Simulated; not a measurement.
Clean, relaxed (110) surface of BP, space group F-43m (No. 216) (top face towards +c; atoms held fixed, by place in the list: 1, 2, 3, 4):

```xyz
10
Lattice="3.2078 0.0000 0.0000 0.0000 4.5365 0.0000 0.0000 0.0000 23.4156" Properties=species:S:1:pos:R:3 pbc="T T T"
B     1.6039    2.2683    8.5000
P     0.0000    1.1341    8.5000
B     0.0000    0.0000   10.1039
P     1.6039    3.4024   10.1039
B     1.6039    2.2403   11.7007
P     0.0000    1.1188   11.7124
B     0.0000   -0.0081   13.3337
P     1.6039    3.4196   13.3107
B     1.6039    2.0029   14.5762
P     0.0000    1.0650   15.0633
```

Theory: DFT r2SCAN, scalar-relativistic, plane waves, PAW. Cutoff 500 eV; k points 8×6×1 on the computed 10-atom cell (Γ-centred); Gaussian smearing, width 0.05 eV; no spin polarisation. The cell repeats along c with a dipole correction in the vacuum.

With the adsorbate the run is spin-polarised, so any moments that the slab's own atoms take up count into E_ads.

W (atom) is adsorbed on the top face, one adsorbate per 14.6 Å², and relaxed from 2 starting sites (fractions of a and b). E_ads counts from the clean slab and the free adsorbate (spin-polarised where it has unpaired electrons); negative means bound. Heights count from the highest slab atom after relaxation. Δp counts per cell along +c. Bonded neighbours lie within 1.25 times the sum of covalent radii (1.35 for H) and, on that scale, within 12 % of the closest. With the adsorbate the cell is lengthened along c to keep the vacuum.

| start | ends at | E_ads (eV) | height (Å) | shortest contact | Δp (e·Å) |
| --- | --- | --- | --- | --- | --- |
| top (P) at (0.00, 0.23) | (0.00, 0.73), 4 bonded neighbours (B and P) | -4.90 | 0.97 | W–B 2.22 Å | +0.096 |
| hollow (P-B-P) at (0.50, 0.97) | (0.50, 0.92), 3 bonded neighbours (B and P), largest slab move 0.5 Å | -4.33 | 1.25 | W–B 2.23 Å | +0.103 |

Among the sites tried, the lowest end comes from the top (P) at (0.00, 0.23) start; other sites may lie lower.

Each end is the local minimum or symmetric point that its start leads to. The slab is only 6.4 Å thick, so the energies aren't converged with thickness.

The ends differ in their magnetic moment (2.6, 3.9 μB a cell), so part of the order can come from the spin state that each run reached.

The state reached may not be the lowest one.

Wall times, where recorded: r2SCAN cell relaxation (2 atoms), 14 s on 2 threads of AMD EPYC 7571; r2SCAN single point, 5.8 min on 8 threads (processor not recorded); r2SCAN relaxation (3 runs, 10 to 11 atoms), 3.1 to 42 min each on 2 threads of Arm Neoverse V1. Launch command of the longest: `dft run input.yaml --threads 2 --pin off --max-ram 5120MiB --backend cpu --events-out ev --progress --plain --runs-dir out`. This isn't a like-for-like benchmark. Some hosts were shared, and the program was a development build.
